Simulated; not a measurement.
TaRu (Pm-3m), two-dimensional strain map

The calculation used DFT PBE, scalar-relativistic, plane waves, PAW. The runs took a 420 eV cutoff, a Γ-centred 16×16×16 mesh and Gaussian smearing (0.15 eV). Spin–orbit coupling is left out, which can shift energies with elements as heavy as these. No spin polarisation. Energies are free energies at this smearing, counted from the undisturbed cell; pressure is positive in compression.

Zero of the scan (as given, not relaxed at this level; it stands at -3.0 GPa, and it needn't be the usual structure):

```xyz
2
Lattice="3.1870 0.0000 0.0000 0.0000 3.1870 0.0000 0.0000 0.0000 3.1870" Properties=species:S:1:pos:R:3 pbc="T T T"
Ta    1.5935    1.5935    1.5935
Ru    0.0000    0.0000    0.0000
```

The cell is strained by p along both x and y and by q along z, fractional coordinates fixed. Points are written (p, q).

Energy above the undisturbed cell in meV/atom (a dash: not computed):

```
 p \ q  -0.030  0.000  0.030
-0.030    80.9   22.4  -16.0
 0.000    -2.1    0.0   13.7
 0.030    10.8   54.3      –
```

Pressure in GPa:

| p \ q | -0.030 | 0.000 | 0.030 |
| --- | --- | --- | --- |
| -0.030 | 23.4 | 13.5 | 4.9 |
| 0.000 | 4.7 | -3.0 | -9.6 |
| 0.030 | -9.3 | -15.3 | – |

Cost: 8 of the runs behind this (PBE single point; inputs of 2 atoms) took 8 to 28 s of wall time each (median 20 s), on one thread (processor not recorded). Launch command: `dft run input.yaml --threads 1 --pin off --max-ram 1228MiB --backend cpu --events-out ev --progress --plain --runs-dir out`. The program was a development build.
